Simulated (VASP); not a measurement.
Wanted: the native input for a VASP 6.6.1 run.

```
Task                   : single point
Functional             : PBE
Potentials or basis    : VASP PAW PBE potentials, release 64 (Co, H)
Cutoff                 : 520 eV
k mesh                 : 15 × 15 × 15
Occupations            : gaussian, width 0.02 eV
Spin                   : collinear spin, typed start
Starting moments       : [2.0, 0.0] μB
Dipole correction      : no
Further INCAR settings : ALGO = Fast; EDIFF = 1e-07; NBANDS = 16
```

The structure of CoH lies in POSCAR:

```
CoH
1.0
    0.0000000000      1.8612100424      1.8612100424
    1.8612100424      0.0000000000      1.8612100424
    1.8612100424      1.8612100424      0.0000000000
Co H
1 1
Direct
    0.0000000000      0.0000000000      0.0000000000
    0.5000000000      0.5000000000      0.5000000000
```

The cell comes from a database or a generator and needn't be the stable form of this composition.

These files were run (other wordings do the same):

INCAR

```
PREC = Accurate
ENCUT = 520
EDIFF = 1E-7
ISMEAR = 0
SIGMA = 0.02
LREAL = F
LASPH = T
NELM = 150
ALGO = Fast
ISIF = 2
LWAVE = F
LCHARG = F
ISPIN = 2
MAGMOM = 2 0
LORBIT = 11
LMAXMIX = 4
GGA = PE
NBANDS = 16
```

KPOINTS

```
Automatic mesh
0
Gamma
  15 15 15
```

Potentials or basis: VASP PAW PBE potentials, release 64 (Co, H).

The run is started by

```sh
$ cat potpaw_PBE.64/Co/POTCAR potpaw_PBE.64/H/POTCAR > POTCAR
$ mpirun -np 1 vasp_std > vasp.out
```

It gave:

The pressure is -3.4 GPa. The band gap on the k mesh is none (metal or under the smearing width). The net moment is 1.23 μB per cell and the site moments are Co +1.27; H -0.01 μB. The valence electrons inside the program's atomic spheres are Co 8.31; H 0.54.

Run time: 27 s on 1 thread of Intel(R) Xeon(R) 6975P-C (Granite Rapids) (shared host), peak memory 0.16 GiB.
